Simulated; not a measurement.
**BaHg: straining the crystal, uniaxial strain along a**

An exercise on one series of results from a longer session: the logs are not shown, and one member is left open.

Computed with an electronic-structure code (DFT r2SCAN, scalar-relativistic, plane waves, PAW, unless a step's input says otherwise).

2 further runs of the same task are left out: 2 set aside as unsound or not needed.

### The system as given

Symmetry: Pm-3m, No. 221, cubic system. Conventional cell: a = 4.165 Å, b = 4.165 Å, c = 4.165 Å, α = 90.00°, β = 90.00°, γ = 90.00°. Around Ba (site symmetry m-3m) lie 8 Hg at 3.61 Å. Hg (site symmetry m-3m) has 8 Ba at 3.61 Å as nearest neighbours.

Structure file:

```cif
data_structure
_symmetry_space_group_name_H-M 'P 1'
_symmetry_Int_Tables_number 1
_cell_length_a 4.1652
_cell_length_b 4.1652
_cell_length_c 4.1652
_cell_angle_alpha 90.000
_cell_angle_beta 90.000
_cell_angle_gamma 90.000
_cell_volume 72.26
loop_
_atom_site_label
_atom_site_type_symbol
_atom_site_fract_x
_atom_site_fract_y
_atom_site_fract_z
_atom_site_occupancy
Ba1 Ba 0.00000 0.00000 0.00000 1
Hg1 Hg 0.50000 0.50000 0.50000 1
```

It goes back to an entry of the Materials Project, which need not be the stable form.

This cell was relaxed beforehand with the same method: volume 36.13 Å³/atom, gap on the mesh none (metal).

The unstrained cell comes from an earlier run at this level (2 atoms, E(σ→0) -19793.4682 eV, gap none (metal)).

The first run:

input.yaml

```yaml
crystal:
  lattice:
    - [4.0818654613, 0.0, 0.0]
    - [0.0, 4.1859946823, 0.0]
    - [0.0, 0.0, 4.1859946823]
  atoms:
    - { symbol: Ba, position: [0.0, 0.0, 0.0] }
    - { symbol: Hg, position: [0.5, 0.5, 0.5] }
basis:
  ecutwfc: 500
kpoints:
  mp_grid: { grid: [10, 10, 10] }
hamiltonian:
  xc: r2scan
scf:
  occupations: { method: gaussian, width: 0.1 }
output:
  forces: true
  stress: true
  eigenvalues: true
relax:
  adjacent_minimum: "off"
  f_tol: 0.008
  max_steps: 40
  cell: { stress_tol: 0.015, fix: [a, angles] }
```

Command:

```bash
$ dft run input.yaml --threads 1 --pin off --max-ram 1331MiB --backend cpu --events-out ev --progress --plain --runs-dir out
```

Among the steps run: At -2.0 %; Strain +2.0 %; At -4.0 %; The cell strained by +4.0 %; Strain -6.0 %; At +6.0 %.

One table of the session follows, with a row left open; its other results are not shown here.

It belongs to the step «Energy and stress against strain (a metal throughout)». Lengths are those of the vectors of the cell that was run; stresses in GPa:

```
strain (%)  ΔE (meV/atom)  a (Å)  b (Å)  c (Å)
      -6.0           16.5  3.915  4.234  4.234
      -4.0            7.4  3.999  4.209  4.209
      -2.0            1.8  4.082  4.186  4.186
      +0.0            0.0  4.165  4.165  4.165
      +2.0            1.7  4.248  4.144  4.144
      +4.0              ?      ?      ?      ?
      +6.0           14.1  4.415  4.098  4.098
```

**Question.** Estimate the row for strain (%) = +4.0.

Worked estimate for «ΔE (meV/atom)». A straight line through the neighbours (2.0, 1.7) and (6.0, 14.1) gives 1.7 + (14.1 − 1.7) × (4.0 − 2.0) / (6.0 − 2.0) = 7.9; a parabola fitted to 3 rows on both sides gives 6.4.

As computed: ΔE (meV/atom): 6.5; a (Å): 4.332; b (Å): 4.122; c (Å): 4.122. In «ΔE (meV/atom)» the line misses by +1.4 and the parabola by -0.1.

ΔE is over the unstrained cell. Stress in GPa, positive in compression, on the Cartesian axes of the input. 

Wall time of the runs with 2 atoms in the input: r2SCAN single point, 12 s; r2SCAN cell relaxation (7 runs), 43 to 93 s each. They ran on one thread (processor not recorded). Each time covers all that its run computed. The program was a development build.
